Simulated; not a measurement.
CdTe: computed properties

The calculation used DFT r2SCAN, scalar-relativistic, plane waves, PAW.

Cutoff 500 eV; k points 8×8×8 on the computed 2-atom cell (Γ-centred); Gaussian smearing, width 0.02 eV; no spin polarisation.

The structure is relaxed at this level of theory with its symmetry kept.

The structure is cubic, space group F-43m (No. 216). Conventional cell: a = 6.556 Å, b = 6.556 Å, c = 6.556 Å, α = 90.00°, β = 90.00°, γ = 90.00°. Around Cd (site symmetry -43m) lie 4 Te at 2.84 Å. Te (site symmetry -43m) is surrounded by 4 Cd at 2.84 Å.

| Item | Value |
| --- | --- |
| Volume per atom | 35.22 Å³ |
| Formation energy from the elements' standard states (uncorrected) | -0.568 eV/atom |
| Generalised Kohn–Sham band gap | 1.17 eV, direct at Γ |
| Löwdin character of the top 1 eV of the valence band | Te 5p 92 % |
| Löwdin character of the lowest 1 eV of the conduction band | Cd 5s 57 %, Te 5p 22 %, Te 5s 18 % |
| Electron masses at the edge by Cartesian direction of the standard setting (m_e; degenerate bands sorted by energy; no spin-orbit coupling) | x: 0.091; y: 0.091; z: 0.091 |
| Hole masses at the edge by Cartesian direction of the standard setting (m_e; degenerate bands sorted by energy; no spin-orbit coupling) | x: 0.55, 0.55, 0.093; y: 0.55, 0.55, 0.093; z: 0.55, 0.55, 0.093 |
| Bulk modulus | 40 GPa |
| Its pressure derivative | 4.6 |
| Bader charges (e) | Cd (1 in the cell) 0.62, Te (1 in the cell) -0.62 |

Spin-orbit coupling is left out, which matters for the bands of heavy elements.

Time and hardware: 12 of the runs behind this (inputs of 2 to 3 atoms) took 8.4 to 71 s of wall time each (median 12 s), on one thread of Arm Neoverse V1 or Intel Xeon Platinum 8488C (Sapphire Rapids), where recorded. For example: r2SCAN single point (8 runs), 8.4 to 60 s each; r2SCAN cell relaxation, 71 s. The times give a sense of scale, and aren't a controlled comparison. Some hosts were shared, so the times are rough. The program was a development build.
